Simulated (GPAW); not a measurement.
# TaSe2 (P-3m1) in GPAW: reference runs

How does TaSe2 come out in PBEsol? The cell is run as given.

Program: GPAW 26.7.0. These are calculated values, not measurements. Logs are shortened: lines on timing, memory, paths and dates and some standing lists are left out, and cuts for length are marked. The log counts tension as positive stress, the text compression.

### Step 1. The structure

Symmetry: P-3m1, No. 164, trigonal system. Conventional cell: a = 3.510 Å, b = 3.510 Å, c = 6.600 Å, α = 90.00°, β = 90.00°, γ = 120.00°. Ta (site symmetry -3m) is surrounded by 6 Se at 2.60 Å. Se (site symmetry 3m) is surrounded by 3 Ta at 2.60 Å.

The cell is a database's computed one.

### Step 2. Single point, PBEsol

Contents of run.py:

```python
from ase import Atoms
from ase.dft.bandgap import bandgap
from ase.io import write
from ase.units import GPa
from gpaw import GPAW, PW, setup_paths

setup_paths.insert(0, '.')

atoms = Atoms(['Ta', 'Se', 'Se'],
              cell=[[3.5098476785, 0.0, 0.0],
                    [-1.7549238393, 3.039617253, 0.0],
                    [0.0, 0.0, 6.59959885]],
              scaled_positions=[[0.0, 0.0, 0.0],
                                [0.3333333333, 0.6666666667, 0.24660727],
                                [0.6666666667, 0.3333333333, 0.75339273]],
              pbc=True)

calc = GPAW(mode=PW(600),
            xc='PBEsol',
            kpts={'size': (9, 9, 4), 'gamma': True},
            occupations={'name': 'fermi-dirac', 'width': 0.05},
            nbands=25,
            convergence={'density': 1e-05, 'energy': 1e-05},
            maxiter=150,
            txt='gpaw.txt')
atoms.calc = calc
energy = atoms.get_potential_energy()
forces = atoms.get_forces()
stress = atoms.get_stress()
calc.write('gs.gpw')
write('result.traj', atoms)
print(f'Energy: {energy:.6f} eV')
print('Forces (eV/A):')
print(forces.round(4))
print('Stress (GPa):', (stress / GPa).round(3))
print('Fermi level:', round(calc.get_fermi_level(), 4), 'eV')
print(f'Gap: {bandgap(calc)[0]:.4f} eV, direct: {bandgap(calc, direct=True)[0]:.4f} eV')
```

Potentials or basis: PAW data sets generated in the run's folder for this functional, pw.

Started as:

```sh
gpaw-setup -f PBEsol Se Ta
OMP_NUM_THREADS=1 python run.py
```

gpaw.txt:

```text
__  _  _
 | _ |_)|_||  |
 |__||  | ||/\| - 26.7.0

Input parameters:
  mode=PW(ecut=600.0),
  convergence={'density': 1e-05, 'energy': 1e-05},
  kpts=MonkhorstPack(size=(9, 9, 4), gamma=True),
  maxiter=150,
  nbands=25,
  occupations=Occupations(name='fermi-dirac', width=0.05),
  xc=XC(name='PBEsol')

Diagonalizing LCAO Hamiltonian
Converting LCAO to pw mode

            Se

         Se

       Ta

Atoms  # Å, Bohr magnetons
|   | symbol |         x |        y |        z |    initial magnetic moments |
|---|--------|-----------|----------|----------|-----------------------------|
| 0 |     Ta |  0.000000 | 0.000000 | 0.000000 | ( 0.0000,  0.0000,  0.0000) |
| 1 |     Se | -0.000000 | 2.026412 | 1.627509 | ( 0.0000,  0.0000,  0.0000) |
| 2 |     Se |  1.754924 | 1.013206 | 4.972090 | ( 0.0000,  0.0000,  0.0000) |

Unit cell  # Å
| periodic |         x |        y |        z |  lengths |     angles |
|----------|-----------|----------|----------|----------|------------|
|      yes |  3.509848 | 0.000000 | 0.000000 | 3.509848 |  90.000000 |
|      yes | -1.754924 | 3.039617 | 0.000000 | 3.509848 |  90.000000 |
|      yes |  0.000000 | 0.000000 | 6.599599 | 6.599599 | 120.000000 |

Number of symmetries: 12
Symmetry operations  # r_c * U_cc + t_c -> r_c
|    | kind |            matrix            |
|----|------|------------------------------|
|  0 |  σ   |  1, 1, 0,  0,-1, 0,  0, 0, 1 |
|  1 |  S6  |  1, 1, 0, -1, 0, 0,  0, 0,-1 |
|  2 |  E   |  1, 0, 0,  0, 1, 0,  0, 0, 1 |
|  3 |  C2  |  1, 0, 0, -1,-1, 0,  0, 0,-1 |
|  4 |  C2  |  0, 1, 0,  1, 0, 0,  0, 0,-1 |
|  5 |  C3  |  0, 1, 0, -1,-1, 0,  0, 0, 1 |
|  6 |  S6  |  0,-1, 0,  1, 1, 0,  0, 0,-1 |
|  7 |  σ   |  0,-1, 0, -1, 0, 0,  0, 0, 1 |
|  8 |  σ   | -1, 0, 0,  1, 1, 0,  0, 0, 1 |
|  9 |  i   | -1, 0, 0,  0,-1, 0,  0, 0,-1 |
| 10 |  C3  | -1,-1, 0,  1, 0, 0,  0, 0, 1 |
| 11 |  C2  | -1,-1, 0,  0, 1, 0,  0, 0,-1 |

BZ-sampling:
  Number of BZ points: 324
  Number of IBZ points: 43

  Monkhorst-Pack size: [9, 9, 4]
  Monkhorst-Pack shift: [0.0, 0.0, 0.125]

K-points  # in reciprocal-cell coordinates
|     |                                coordinates |     weight |
|-----|--------------------------------------------|------------|
|   0 | (  0.00000000,   0.00000000,   0.00000000) | 0.00308642 |
|   1 | (  0.00000000,   0.00000000,   0.25000000) | 0.00617284 |
|   2 | (  0.00000000,   0.00000000,   0.50000000) | 0.00308642 |
|   3 | (  0.11111111,   0.00000000,  -0.25000000) | 0.01851852 |
|   4 | (  0.11111111,   0.00000000,   0.00000000) | 0.01851852 |
|   5 | (  0.11111111,   0.00000000,   0.25000000) | 0.01851852 |
|   6 | (  0.11111111,   0.00000000,   0.50000000) | 0.01851852 |
|   7 | (  0.22222222,  -0.11111111,   0.00000000) | 0.01851852 |
|   8 | (  0.22222222,  -0.11111111,   0.25000000) | 0.03703704 |
|   9 | (  0.22222222,  -0.11111111,   0.50000000) | 0.01851852 |
| ... |                                            |            |
|  42 | (  0.44444444,   0.44444444,   0.50000000) | 0.01851852 |

Plane wave coefficients: 2370
Cutoff: 600.0 eV

Spin-components: 1 (collinear spins)
Bands:           25
Projectors:      16
Spin-degeneracy: 2
Datatype:        complex128

Parallelization:
  kpt:    1
  domain: 1
  band:   1

Density:
  Valence electrons: 25.0
  Components: 1
  Grid points: [20 20 40]
  Charge: 0.0  # |e|

Potential:
  Grid points: [20 20 40]

species:
  Ta:
    name:    Tantalum
    Z:       73.0
    valence: 13
    core:    60
    charge:  0.0  # [|e|]
    compensation charges:
      type: gauss
      rc: 0.42  # [Å]
      lmax: 2
    cutoffs:
      filter: 2.36  # [Å]
      core: 3.45  # [Å]
    projectors
    | kind |    occ | energy [eV] | rcut [Å] |
    |------|--------|-------------|----------|
    |   5s |  2.000 |     -72.818 |    1.365 |
    |   6s |  2.000 |      -5.457 |    1.365 |
    |   5p |  6.000 |     -39.444 |    1.349 |
    |   6p |  0.000 |      -1.369 |    1.349 |
    |   5d |  3.000 |      -3.632 |    1.307 |
    |    d |        |      23.579 |    1.307 |

    Using partial waves for Ta as LCAO basis

  Se:
    name:    Selenium
    Z:       34.0
    valence: 6
    core:    28
    charge:  0.0  # [|e|]
    compensation charges:
      type: gauss
      rc: 0.27  # [Å]
      lmax: 2
    cutoffs:
      filter: 1.77  # [Å]
      core: 2.67  # [Å]
    projectors
    | kind |    occ | energy [eV] | rcut [Å] |
    |------|--------|-------------|----------|
    |   4s |  2.000 |     -17.281 |    0.847 |
    |   4p |  4.000 |      -6.511 |    1.005 |
    |    s |        |       9.930 |    0.847 |
    |    p |        |      20.700 |    1.005 |
    |    d |        |       0.000 |    0.847 |

    Using partial waves for Se as LCAO basis

Reference energy: -556162.803519  # eV

eigensolver:
  PPCG
  Converge bands: occupied
  niter=2

density mixing:
  MSR1-Mixer
  Pratt-step length: 0.05
  Maximum mixing coefficient: 0.75
  Old densities: 10
  SVD Regularization: 0.005
  Good broyden scale: 1.0
  Trust region scale: 1.0
  Backstep threshold: 4.0
  History deletion threshold: 6.0
  Fourier metric: weight=20.0, sigma=0.015

occupation numbers:
  Fermi-Dirac:
    width: 0.0500  # eV

poisson solver:
  ecut: 4800.0  # eV

xc functional:
  name: PBEsol with 2 nearest neighbor stencil

convergence criteria:
- Maximum integral of absolute [dens]ity change: 1e-05 electrons / valence electron
- Maximum [total energy] change in last 3 cyles: 1e-05 eV / valence electron
- Maximum integral of absolute [eigenst]ate change: 4e-08 eV^2 / valence electron
maximum number of iterations: 150

SCF iterations
|iter     | |      energy | eigst |  dens |
|---------|-|-------------|-------|-------|
|iter:   1| |  -20.984924 | -0.03 |       |
|iter:   2| |  -20.914329 | -2.32 | -1.19 |
|iter:   3| |  -20.693948 | -1.95 | -1.23 |
|iter:   4| |  -20.673888 | -2.73 | -1.63 |
|iter:   5| |  -20.668992 | -3.67 | -1.95 |
|iter:   6| |  -20.667905 | -4.13 | -2.26 |
|iter:   7| |  -20.667938 | -5.48 | -3.17 |
|iter:   8| |  -20.667937c| -6.86 | -3.92 |
|iter:   9| |  -20.667938c| -7.92c| -4.44 |
|iter:  10| |  -20.667938c| -8.46c| -5.31c|

Converged in 10 steps
Energy contributions relative to reference atoms: (reference = -556162.803519)

Energy contributions:
  Kinetic:          17.841725
  Coulomb:         -19.697342
  Zero:             -0.265818
  External:          0.000000
  Xc:              -18.537859
  Entropy:          -0.017286
  Spinorbit:         0.000000
  ----------------------------
  Free energy:     -20.676581
  Extrapolated:    -20.667938

dipole moment: (-6.306144, -10.922562, -23.715002)  # |e|*Ang

Fermi level: 6.948
Eigenvalues  # (at kpt = [0.000, 0.000, 0.000])
| band index |      eig [eV] | occ [0-2] |
|------------|---------------|-----------|
|          0 |       -61.684 |     2.000 |
|        ... |               |           |
|          5 |        -6.318 |     2.000 |
|          6 |         0.617 |     2.000 |
|          7 |         3.748 |     2.000 |
|          8 |         3.748 |     2.000 |
|          9 |         5.665 |     2.000 |
|         10 |         6.847 |     1.767 |
|         11 |         6.847 |     1.767 |
|         12 |         6.893 |     1.503 |
|         13 |         7.096 |     0.099 |
|         14 |         7.096 |     0.099 |
|         15 |        10.848 |     0.000 |
|         16 |        10.848 |     0.000 |
|         17 |        11.101 |     0.000 |
|         18 |        12.065 |     0.000 |
|         19 |        16.058 |     0.000 |
|         20 |        16.058 |     0.000 |
|        ... |               |           |
|         24 |        20.170 |     0.000 |

No gap
No difference between direct/indirect transitions

Forces  # eV/Ang
|        x |       y |        z |
|----------|---------|----------|
|  0.00000 | 0.00000 |  0.00000 |  # Ta   0
|  0.00000 | 0.00000 |  0.04674 |  # Se   1
| -0.00000 | 0.00000 | -0.04674 |  # Se   2

Stress tensor  # eV/Ang^3
|        x |        y |         z |
|----------|----------|-----------|
| 0.020791 | 0.000000 |  0.000000 |
| 0.000000 | 0.020791 | -0.000000 |
| 0.000000 | 0.000000 |  0.004659 |

# Writing to gs.gpw (mode='')
```

Run time: 35 s. Hardware: 1 thread of Arm Neoverse V2, shared host; peak memory 0.21 GiB.

What came out:

| Property | Result |
| --- | --- |
| Free energy | -20.6766 eV |
| Pressure | -2.5 GPa |
| Largest force | 0.047 eV/Å |
| Band gap on the k mesh | none (metal or under the smearing width) |

Forces in eV/Å, atoms in the order of the input:
```
Ta   0.000  0.000  0.000
Se   0.000  0.000  0.047
Se   0.000  0.000 -0.047
```

Stress tensor (GPa, compression positive):
```
-3.33  0.00  0.00
 0.00 -3.33  0.00
 0.00  0.00 -0.75
```

Levels at points of the mesh, in eV from the Fermi level:
| k point | band 9 | band 10 | band 11 | band 12 | band 13 | band 14 | band 15 | band 16 | band 17 | band 18 |
| --- | --- | --- | --- | --- | --- | --- | --- | --- | --- | --- |
| (0.00, 0.00, 0.00) | -3.20 | -1.28 | -0.10 | -0.10 | -0.06 | 0.15 | 0.15 | 3.90 | 3.90 | 4.15 |
| (0.00, 0.00, 0.50) | -3.18 | -3.18 | -0.19 | -0.19 | 0.14 | 0.14 | 0.71 | 4.13 | 4.13 | 5.30 |

Caveat: this functional lacks dispersion, which binds the layers, so the pressure and a relaxed spacing across them are unreliable. Spin-orbit coupling is left out, which matters for the levels of Ta.
